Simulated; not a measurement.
**K2Se under changes of volume**

One of the cells (37.690 Å³/atom); the others are scaled copies at fixed shape and fractional positions:

```
CELL_PARAMETERS angstrom
0.00000 3.83800 3.83800
3.83800 0.00000 3.83800
3.83800 3.83800 0.00000
ATOMIC_POSITIONS crystal
Se 0.00000 0.00000 0.00000
K 0.75000 0.75000 0.75000
K 0.25000 0.25000 0.25000
```

```yaml
Program: an electronic-structure code
Functional: PBE
Potentials_or_basis: built-in PAW
Cutoff: "420 eV (not typed: the program's choice for these potentials)"
k_mesh: 6 × 6 × 6
Occupations: fermi-dirac, width 0.05 eV
Spin: no spin polarisation
```

```csv
volume (Å³/atom),energy over the lowest point (meV/atom),pressure (GPa),gap on the mesh (eV)
35.428,16.30,1.7,2.29
36.182,9.31,1.3,2.24
36.936,4.40,0.8,2.20
37.690,1.36,0.5,2.15
38.444,0.00,0.1,2.11
39.197,0.15,-0.2,2.07
39.951,?,?,?
```

**Question.** What does the run at 39.951 Å³/atom give?

**Answer.** Energy over the lowest point 1.67 meV/atom; pressure -0.5 GPa; gap on the mesh 2.03 eV.

Worked out: A Birch-Murnaghan fit of order 3 (a polynomial in V^(-2/3)) to the other rows has its minimum at 38.74 Å³/atom with B0 = V·E''(V) = 15.8 GPa and B' = 4.4. It gives 1.66 meV/atom at 39.951 Å³/atom, against the run's 1.67, and -dE/dV = -0.5 GPa, against -0.5. A straight line through the other rows of the gap, of slope -2.18 eV per unit of ln V, extrapolates to 2.03 eV, against the run's 2.03.

Energies are extrapolated to zero smearing.

A mesh can miss the band edges. Spin-orbit coupling on Se is left out.

Time and hardware: 7 timed runs behind this (PBE single point; inputs of 3 atoms) took 1 to 1.8 s of wall time each (median 1 s), on 2 threads of Arm Neoverse V2. Launch command: `dft run input.yaml --threads 2 --pin off --max-ram 5120MiB --backend cpu --events-out ev --progress --plain --runs-dir out`. The hosts were shared, and the program was a development build.
